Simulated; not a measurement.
Here is a calculation.

The input run.py:

```python
import json

import ase.io
import numpy as np
from ase.calculators.calculator import CalculationFailed, Calculator
from ase.stress import full_3x3_to_voigt_6_stress
from ase.units import GPa
from ase.eos import EquationOfState

import dft as az

class DftCalculator(Calculator):
    implemented_properties = ["energy", "free_energy", "forces", "stress", "magmom"]

    def calculate(self, atoms, properties, system_changes):
        super().calculate(atoms, properties, system_changes)
        structure = atoms.copy()
        structure.set_constraint()
        structure.set_momenta(None)
        structure.set_masses(None)
        outcome = (
            az.Crystal.from_ase(structure)
            .calculation()
            .basis(xc_grid=2)
            .kpoints(8, 8, 8)
            .functional("blyp", dispersion="d3bjatm")
            .pseudopotentials(kind="paw_fr")
            .spin("noncollinear", soc=True)
            .scf(tolerance=2e-10)
            .occupations(method="fermi_dirac", width=0.1)
            .eigensolver(kind="davidson")
            .forces()
            .stress()
            .run(threads=2)
        )
        if not outcome.report["converged"]:
            raise CalculationFailed("SCF not converged")
        report = outcome.report
        self.results = {
            "free_energy": report["lagrangian_ev"],
            "energy": report["lagrangian_ev"],
            "forces": np.array(report["forces_ev_ang"]),
            "stress": -GPa * full_3x3_to_voigt_6_stress(report["stress_gpa"]),
            "magmom": report["magnetization_mub"],
        }

np.set_printoptions(precision=5, suppress=True, linewidth=110)
atoms = ase.io.read("POSCAR", format="vasp")
atoms.calc = DftCalculator()
cell = atoms.cell.copy()
volumes, energies = [], []
for x in (0.94, 0.96, 0.98, 1.0, 1.02, 1.04, 1.06):
    atoms.set_cell(cell * x ** (1 / 3), scale_atoms=True)
    volumes.append(atoms.get_volume() / len(atoms))
    energies.append(atoms.get_potential_energy() / len(atoms))
    print(f"x {x:.2f}  V = {volumes[-1]:.4f} A^3/atom  E = {energies[-1]:.6f} eV/atom  P = {-atoms.get_stress()[:3].mean() / GPa:.3f} GPa")
v0, e0, b0 = EquationOfState(volumes, energies, eos="vinet").fit()
print(f"V0 = {v0:.4f} A^3/atom, E0 = {e0:.6f} eV/atom, B0 = {b0 / GPa:.2f} GPa")
```

File POSCAR:

```
InTe
1.0
    0.0000000000      3.0800000000      3.0800000000
    3.0800000000      0.0000000000      3.0800000000
    3.0800000000      3.0800000000      0.0000000000
Te In
1 1
Direct
    0.5000000000      0.5000000000      0.5000000000
    0.0000000000      0.0000000000      0.0000000000
```

Potentials or basis: built-in PAW.

Command:

```console
$ python run.py
```

(1) Estimate the bulk modulus.

(2) Estimate the pressure derivative of the bulk modulus.

(3) Estimate the equilibrium volume.

Results:

(1) 42 GPa.

(2) 5.1.

(3) 30.46 Å³/atom.

Caveat: the potentials were made for another functional, which shifts forces and pressure.

The run behind this (2 atoms in its input) took 93 s (wall time) on 2 threads of Arm Neoverse V1. The host was shared with other jobs. The program was a development build.
